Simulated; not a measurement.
The cell is MgSiP₂ (I-42d) from a database of computed structures; cell and atoms were relaxed with r2SCAN. Space group I-42d (No. 122), tetragonal; conventional cell a = 5.720 Å, c = 10.199 Å, 20.86 Å³ an atom. Mg has 4 P at 2.54 Å; Si has 4 P at 2.25 Å; P has 2 Si at 2.25 Å and 2 Mg at 2.54 Å.

5 runs of a plane-wave code on this cell differ in the functional (and in the settings that go with it). Levels are in eV from each run's valence top; v1 is the last filled band, c1 the first empty one.

Run A, mean stress -0.2 GPa (compression positive):

| point | v2 | v1 | c1 | c2 |
| --- | --- | --- | --- | --- |
| Γ | -0.30 | 0.00 | 2.00 | 3.22 |
| X | -0.42 | -0.42 | 3.15 | 3.15 |
| P | -0.80 | -0.80 | 3.47 | 3.47 |
| N | -0.71 | -0.56 | 3.58 | 4.14 |

Run B, mean stress -0.4 GPa (compression positive):

| point | v2 | v1 | c1 | c2 |
| --- | --- | --- | --- | --- |
| Γ | -0.31 | 0.00 | 2.67 | 3.91 |
| X | -0.43 | -0.43 | 3.83 | 3.83 |
| P | -0.83 | -0.83 | 4.16 | 4.16 |
| N | -0.73 | -0.58 | 4.27 | 4.84 |

Run C, mean stress +1.3 GPa (compression positive):

| point | v2 | v1 | c1 | c2 |
| --- | --- | --- | --- | --- |
| Γ | -0.28 | 0.00 | 1.35 | 2.44 |
| X | -0.36 | -0.36 | 2.35 | 2.35 |
| P | -0.73 | -0.73 | 2.66 | 2.66 |
| N | -0.66 | -0.51 | 2.76 | 3.27 |

Run D, mean stress 0.0 GPa (compression positive):

| point | v2 | v1 | c1 | c2 |
| --- | --- | --- | --- | --- |
| Γ | -0.29 | 0.00 | 1.62 | 2.84 |
| X | -0.38 | -0.38 | 2.74 | 2.74 |
| P | -0.75 | -0.75 | 3.01 | 3.01 |
| N | -0.67 | -0.52 | 3.10 | 3.64 |

Run E, mean stress -0.9 GPa (compression positive):

| point | v2 | v1 | c1 | c2 |
| --- | --- | --- | --- | --- |
| Γ | -0.31 | 0.00 | 2.82 | 4.14 |
| X | -0.45 | -0.45 | 4.05 | 4.05 |
| P | -0.85 | -0.85 | 4.35 | 4.35 |
| N | -0.74 | -0.60 | 4.45 | 5.04 |

**Question.** Match the runs to PBE, r2SCAN, HSE06, PBE0, r2SCAN0.

**Answer.** A is HSE06, B is PBE0, C is PBE, D is r2SCAN, E is r2SCAN0. In order of the gap: PBE 1.35, r2SCAN 1.62, HSE06 2.00, PBE0 2.67, r2SCAN0 2.82 eV.

Calculated for a static, non-magnetic cell.

The stress of a hybrid is loosely converged in these runs.

The meshes of the hybrids are coarse, so their gaps aren't converged to the digits shown.

Wall-clock times with 8 atoms in the input: PBE band structure, 13 s on 2 threads; r2SCAN single point, 14 s on 2 threads; PBE relaxation, 20 s on 2 threads; r2SCAN relaxation, 33 s on 2 threads; PBE0 single point, 49 s on one NVIDIA H100 GPU, with 2 threads; HSE06 single point, 51 s on one NVIDIA H100 GPU, with 2 threads; r2SCAN0 single point, 96 s on one NVIDIA H100 GPU, with 2 threads. They ran on 2 threads of AMD EPYC 7R13 (Zen 3), plus one NVIDIA H100 GPU for 3 of the runs. Each time covers all that its run computed. The hosts were shared with other jobs. The program was a development build.
